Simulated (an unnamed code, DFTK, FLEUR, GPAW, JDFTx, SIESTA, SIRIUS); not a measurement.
**YSb: programs and potentials compared**

```xyz
2
Lattice="0.0000 3.0950 3.0950 3.0950 0.0000 3.0950 3.0950 3.0950 0.0000" Properties=species:S:1:pos:R:3 pbc="T T T"
Sb   -0.0120   -0.0317   -0.0139
Y     3.1094    3.1254    3.1052
```

Atoms were shifted at random by some hundredths of an Å from the given cell, which wasn't relaxed again for these runs.

Alike in all runs: task single point; functional PBEsol; k mesh 8 × 8 × 8; occupations fermi-dirac, width 0.05 eV; no spin polarisation; no spin-orbit coupling. A missing gap at this level doesn't show that the real crystal is a metal. Pressure is positive in compression and, in plane waves, holds the error of the finite cutoff.

```json
{"program and potentials": "FLEUR, all-electron, FLAPW", "plane-wave cutoff (eV)": "-", "notes": "-", "band gap (eV)": "no gap", "pressure (GPa)": "-", "largest force (eV/Å)": "0.339", "energy over the undisturbed cell (meV/atom)": "6.12"}
{"program and potentials": "SIRIUS, PseudoDojo 0.4.1 PBEsol standard (scalar relativistic)", "plane-wave cutoff (eV)": "1102", "notes": "-", "band gap (eV)": "no gap", "pressure (GPa)": "-2.05", "largest force (eV/Å)": "0.338", "energy over the undisturbed cell (meV/atom)": "-"}
{"program and potentials": "JDFTx, PseudoDojo-SR-PBEsol-0.4.1-standard with smoothed tails", "plane-wave cutoff (eV)": "1088", "notes": "-", "band gap (eV)": "no gap", "pressure (GPa)": "-2.07", "largest force (eV/Å)": "0.338", "energy over the undisturbed cell (meV/atom)": "6.06"}
{"program and potentials": "GPAW, PAW data sets generated for this functional", "plane-wave cutoff (eV)": "600", "notes": "-", "band gap (eV)": "no gap", "pressure (GPa)": "-2.24", "largest force (eV/Å)": "0.335", "energy over the undisturbed cell (meV/atom)": "6.01"}
{"program and potentials": "SIESTA, files PseudoDojo sr-pbesol-0.4.1-standard, DZP (energy shift 0.003 Ry; two zetas on semicore shells)", "plane-wave cutoff (eV)": "-", "notes": "atomic basis", "band gap (eV)": "no gap", "pressure (GPa)": "-1.98", "largest force (eV/Å)": "0.356", "energy over the undisturbed cell (meV/atom)": "6.35"}
{"program and potentials": "unnamed code, all-electron LAPW, scalar-relativistic", "plane-wave cutoff (eV)": "-", "notes": "-", "band gap (eV)": "no gap", "pressure (GPa)": "-2.03", "largest force (eV/Å)": "0.339", "energy over the undisturbed cell (meV/atom)": "-"}
{"program and potentials": "DFTK, PseudoDojo SR PBEsol 0.4.1 standard (PBEsol)", "plane-wave cutoff (eV)": "1088", "notes": "-", "band gap (eV)": "no gap", "pressure (GPa)": "-2.07", "largest force (eV/Å)": "0.338", "energy over the undisturbed cell (meV/atom)": "-"}
```

Force on atom 1 (Sb), eV/Å:

```json
{"program and potentials": "FLEUR, all-electron, FLAPW", "x": "0.124", "y": "0.294", "z": "0.113"}
{"program and potentials": "SIRIUS, PseudoDojo 0.4.1 PBEsol standard (scalar relativistic)", "x": "0.123", "y": "0.294", "z": "0.113"}
{"program and potentials": "JDFTx, PseudoDojo-SR-PBEsol-0.4.1-standard with smoothed tails", "x": "0.123", "y": "0.294", "z": "0.113"}
{"program and potentials": "GPAW, PAW data sets generated for this functional", "x": "0.122", "y": "0.291", "z": "0.112"}
{"program and potentials": "SIESTA, files PseudoDojo sr-pbesol-0.4.1-standard, DZP (energy shift 0.003 Ry; two zetas on semicore shells)", "x": "0.130", "y": "0.309", "z": "0.119"}
{"program and potentials": "unnamed code, all-electron LAPW, scalar-relativistic", "x": "0.123", "y": "0.294", "z": "0.113"}
{"program and potentials": "DFTK, PseudoDojo SR PBEsol 0.4.1 standard (PBEsol)", "x": "0.123", "y": "0.294", "z": "0.113"}
```

None finds a gap. The pressure spans -2.24 (GPAW, PAW data sets generated for this functional) to -1.98 GPa (SIESTA, files PseudoDojo sr-pbesol-0.4.1-standard, DZP (energy shift 0.003 Ry; two zetas on semicore shells)), with all-electron results at -2.03. Rows in atomic bases carry the error of their basis and grid, which can be large.

The functional is the same throughout but for its coding, so the spread measures potentials, basis and numerics; runs on potential files found faulty are left out.

Wall times with 2 atoms in the input: PBEsol single point in the unnamed code, 1.9 min on one thread. The hosts were shared, so the times are rough. The unnamed code was a development build.
